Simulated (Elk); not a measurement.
Eigenvalues along a path: BeS

```
cell (Å)
  0.0000 2.4250 2.4250
  2.4250 0.0000 2.4250
  2.4250 2.4250 0.0000
atom  nuclear charge  fractional position
  1  4.00  0.0000 0.0000 0.0000
  2  16.00  0.2500 0.2500 0.2500
```

The cell is entry 9008836 of the Crystallography Open Database, unrelaxed; the entry departs somewhat from later or room-temperature determinations.

Computed with Elk 11.2.3 (with local patches); functional PBE, scalar-relativistic. Settings: a Γ-centred 11×11×11 k mesh, Fermi–Dirac smearing of 0.054 eV, R·Kmax = 7.5, lmax = 8, sphere radii Be 1.69, S 2.07 bohr, no spin polarisation. Methods: all-electron APW+lo with Dirac cores.

Elk's basis wasn't converged run by run; on seven test crystals its gaps without spin–orbit coupling lay within 0.04 eV of a second all-electron code.

Path points, in fractions of the reciprocal vectors: Γ (0.000, 0.000, 0.000), X (-0.500, -0.500, 0.000), U (-0.375, -0.375, 0.250), K (-0.375, 0.000, 0.375), L (0.000, 0.000, 0.500), W (-0.500, -0.250, 0.250). The distance column jumps between branches of the path. Levels in eV from the valence-band top; bands 1 to 8, counted from the lowest band of the run. The gap is 3.11 eV.

```
# k(1/Å) point b1 b2 b3 b4 b5 b6 b7 b8
0.000 Γ -13.69 0.00 0.00 0.00 5.66 5.66 5.66 5.89
0.123 - -13.66 -0.17 -0.10 -0.10 5.54 5.81 5.81 6.15
0.247 - -13.55 -0.60 -0.37 -0.37 5.35 6.23 6.23 6.65
0.370 - -13.38 -1.20 -0.73 -0.73 5.11 6.86 6.86 7.15
0.494 - -13.16 -1.87 -1.13 -1.13 4.84 7.23 7.62 7.62
0.617 - -12.88 -2.56 -1.52 -1.52 4.53 6.75 8.47 8.47
0.740 - -12.57 -3.23 -1.87 -1.87 4.19 6.14 9.37 9.37
0.864 - -12.24 -3.85 -2.17 -2.17 3.84 5.62 10.30 10.30
0.987 - -11.94 -4.38 -2.39 -2.39 3.52 5.25 11.23 11.23
1.110 - -11.69 -4.77 -2.55 -2.55 3.27 5.03 12.08 12.08
1.234 - -11.56 -4.99 -2.63 -2.63 3.13 4.92 12.66 12.66
1.296 X -11.54 -5.02 -2.64 -2.64 3.11 4.91 12.74 12.74
1.353 - -11.54 -5.01 -2.68 -2.63 3.16 4.94 12.69 12.71
1.467 - -11.53 -4.95 -2.98 -2.57 3.44 5.25 12.30 12.47
1.582 - -11.52 -4.83 -3.43 -2.46 3.83 5.92 11.66 12.06
1.696 - -11.53 -4.65 -3.90 -2.29 4.19 6.92 10.91 11.59
1.754 U -11.55 -4.55 -4.09 -2.19 4.36 7.50 10.53 11.34
2.547 K -11.55 -4.55 -4.09 -2.19 4.36 7.50 10.53 11.34
2.672 - -11.63 -4.54 -4.16 -1.93 4.75 8.80 9.71 10.69
2.797 - -11.77 -4.66 -3.82 -1.64 5.16 8.94 9.46 9.86
2.922 - -11.99 -4.58 -3.40 -1.33 5.59 8.25 8.85 9.42
3.047 - -12.27 -4.30 -2.93 -1.01 5.98 7.64 8.11 9.05
3.171 - -12.57 -3.82 -2.41 -0.72 6.26 7.12 7.49 8.76
3.296 - -12.87 -3.20 -1.87 -0.47 6.29 6.67 7.02 8.57
3.421 - -13.15 -2.46 -1.33 -0.28 6.09 6.31 6.67 8.30
3.546 - -13.38 -1.66 -0.82 -0.15 5.84 6.03 6.36 7.72
3.671 - -13.55 -0.88 -0.39 -0.06 5.67 5.82 6.06 6.91
3.796 - -13.65 -0.25 -0.10 -0.01 5.62 5.70 5.79 6.20
3.921 Γ -13.69 0.00 0.00 0.00 5.66 5.66 5.66 5.89
4.039 - -13.66 -0.25 -0.04 -0.04 5.63 5.73 5.73 6.18
4.157 - -13.56 -0.90 -0.15 -0.15 5.61 5.92 5.92 6.85
4.275 - -13.41 -1.74 -0.30 -0.30 5.59 6.18 6.18 7.71
4.393 - -13.21 -2.64 -0.47 -0.47 5.57 6.42 6.42 8.62
4.511 - -12.96 -3.52 -0.64 -0.64 5.54 6.58 6.59 9.48
4.630 - -12.69 -4.32 -0.79 -0.79 5.52 6.64 6.64 10.21
4.748 - -12.43 -4.99 -0.90 -0.90 5.50 6.62 6.62 10.75
4.866 - -12.22 -5.48 -0.99 -0.99 5.48 6.58 6.58 11.07
4.984 - -12.10 -5.75 -1.03 -1.03 5.47 6.55 6.55 11.22
5.043 L -12.08 -5.78 -1.03 -1.03 5.47 6.54 6.54 11.24
5.104 - -12.07 -5.77 -1.08 -1.05 5.52 6.53 6.58 11.24
5.226 - -12.03 -5.70 -1.44 -1.17 5.79 6.42 6.93 11.21
5.348 - -11.95 -5.54 -2.00 -1.40 6.04 6.33 7.73 10.99
5.470 - -11.84 -5.32 -2.62 -1.74 6.09 6.51 8.83 10.58
5.593 - -11.71 -5.03 -3.20 -2.16 6.12 6.83 9.57 10.58
5.715 - -11.60 -4.69 -3.65 -2.62 6.24 7.23 9.21 9.84
5.837 - -11.51 -4.36 -3.89 -3.07 6.39 7.69 8.77 9.14
5.959 W -11.48 -4.25 -3.86 -3.34 6.47 8.08 8.44 8.83
6.077 - -11.49 -4.41 -3.68 -3.30 5.91 7.38 9.07 9.58
6.194 - -11.50 -4.63 -3.36 -3.16 5.00 6.51 10.22 10.61
6.312 - -11.51 -4.82 -3.05 -2.97 4.15 5.78 11.38 11.58
6.430 - -11.53 -4.94 -2.80 -2.78 3.51 5.23 12.27 12.32
6.548 - -11.54 -5.01 -2.66 -2.66 3.16 4.95 12.69 12.70
6.607 X -11.54 -5.02 -2.64 -2.64 3.11 4.91 12.74 12.74
```

Run time: the Elk run behind this (2 atoms in its input) needed 69 s (wall time) on one thread of Arm Neoverse N1. The command was `OMP_NUM_THREADS=1 elk`. The host was shared, so the time is rough.
